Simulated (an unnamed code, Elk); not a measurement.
unnamed-code LAPW against Elk on Bi

```yaml
crystal:
  lattice:
    - [4.53900, 0.00000, 0.00000]
    - [-2.26950, 3.93089, 0.00000]
    - [0.00000, 0.00000, 11.82900]
  atoms:
    - { symbol: Bi, position: [0.33333, 0.66667, 0.25000] }
    - { symbol: Bi, position: [0.66667, 0.33333, 0.75000] }
```

Atoms are numbered in the order listed.

The conventional cell has a = 4.539 Å, b = 4.539 Å, c = 11.829 Å, α = 90.00°, β = 90.00°, γ = 120.00°.

The geometry is COD entry 9011614, unchecked; take it as a test cell.

No spin–orbit coupling, which matters for the heavy atoms here.

Levels of theory: DFT, PBE, all-electron LAPW, scalar-relativistic (unnamed code); DFT, PBE, all-electron APW+lo, Dirac cores, scalar-relativistic bands (Elk 11.2.3 with local patches).

For LAPW: a Γ-centred 9×9×3 k mesh, Fermi–Dirac smearing of 0.03 eV, basis error target 0.5 meV/atom, no spin polarisation. Elk uses a Γ-centred 7×7×3 k mesh, Fermi–Dirac smearing of 0.0544 eV, R·Kmax = 8 on the mean sphere radius, lmax = 10.

Levels are in eV from the Fermi level of each run, named by the unnamed code's filling and matched by band index.

Give the gap or its absence and band levels at some symmetry points as each program finds them.

Gap: none: bands cross the Fermi level, a metal.
| quantity | unnamed code | Elk | difference |
| --- | --- | --- | --- |
| third level below zero at M (0.500, 0.000, 0.000) | -9.953 | -10.001 | -0.048 |
| highest filled level at M (0.500, 0.000, 0.000) | -1.335 | -1.378 | -0.043 |
| lowest empty level at M (0.500, 0.000, 0.000) | 0.062 | 0.056 | -0.006 |
| third empty level at M (0.500, 0.000, 0.000) | 0.735 | 0.690 | -0.045 |
| third level below zero at K (0.333, 0.333, 0.000) | -0.713 | -0.756 | -0.043 |
| highest filled level at K (0.333, 0.333, 0.000) | -0.681 | -0.724 | -0.043 |
| lowest empty level at K (0.333, 0.333, 0.000) | 0.241 | 0.234 | -0.007 |
| third level below zero at A (0.000, 0.000, 0.500) | -10.283 | -10.331 | -0.048 |
| highest filled level at A (0.000, 0.000, 0.500) | -0.614 | -0.620 | -0.006 |
| lowest empty level at A (0.000, 0.000, 0.500) | 1.436 | 1.389 | -0.047 |

How closely do the listed levels (all under 8 eV) agree, and where least?

On average within 33 meV; the largest difference is 48 meV, for the third level below zero at A (0.000, 0.000, 0.500). Mesh, smearing or basis can differ between the runs, so the differences give a measure of numerical error and don't rank the programs.

Wall times with 2 atoms in the input: unnamed code, 6.2 s on one thread (processor not recorded). The unnamed code was a development build.
